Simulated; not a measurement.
The system is EuZn2P2.

```xyz
5
Lattice="4.0642 0.0000 0.0000 -2.0321 3.5197 0.0000 0.0000 0.0000 6.9107" Properties=species:S:1:pos:R:3 pbc="T T T"
Eu    0.0000    0.0000    0.0000
Zn    0.0000    2.3465    4.3818
Zn    2.0321    1.1732    2.5289
P     0.0000    2.3465    1.8675
P     2.0321    1.1732    5.0432
```

The cell is a database's computed one.

| Property | Result |
| --- | --- |
| Program | unnamed code |
| Task | relaxation of cell and atoms |
| Functional | SVWN5 |
| Potentials or basis | built-in PAW |
| Cutoff | 420 eV (not typed: the program's choice for these potentials) |
| k mesh | 8 × 8 × 4 |
| Occupations | fermi-dirac, width 0.05 eV |
| Spin | collinear spin, ferromagnetic start |
| Starting moments | [7.0, 0.0, 0.0, 0.0, 0.0] μB |

At the start: volume 19.77 Å³/atom.

Task: How do energy, volume and symmetry change on relaxing?

Result: It ends after 6 steps and the volume is 18.17 Å³/atom (-8.1 %); space group P-3m1 (No. 164, to 0.05 Å); moment 6.97 μB per cell.

Step by step:
```csv
step,energy change (eV),largest force (eV/Å),volume (Å³)
1,0.0000,0.0624,98.86
2,-0.1495,0.3635,90.70
3,-0.1642,0.0563,90.85
4,-0.1648,0.0231,90.86
5,-0.1649,0.0026,90.84
6,-0.1617,0.0022,90.84
```

Final structure:
```xyz
5
Lattice="3.9767 0.0000 0.0000 -1.9884 3.4439 0.0000 0.0000 0.0000 6.6328" Properties=species:S:1:pos:R:3 pbc="T T T"
Eu    0.0000    0.0000    0.0000
Zn    0.0000    2.2960    4.2257
Zn    1.9884    1.1480    2.4072
P     0.0000    2.2960    1.7573
P     1.9884    1.1480    4.8755
```

Caveat: the plane-wave basis is chosen anew once the cell has moved, so the energies of steps on either side of that aren't comparable; a cell with one magnetic atom can't hold antiferromagnetic order, which such compounds often take; without U or exact exchange the f levels are misplaced, which can close gaps and shift moments and volumes; the PAW data sets come from PBE, with cores solved anew for the run's functional, which leaves a small shift of forces and pressure.

Time and hardware: the SVWN5 cell relaxation behind this (5 atoms in its input) took 51 s of wall time on 2 threads of Arm Neoverse V2, with a peak memory of 0.53 GiB. The command was `dft run input.yaml --threads 2 --pin off --max-ram 5120MiB --backend cpu --events-out ev --progress --plain --runs-dir out`. The host was shared, so the time is rough. The program was a development build.
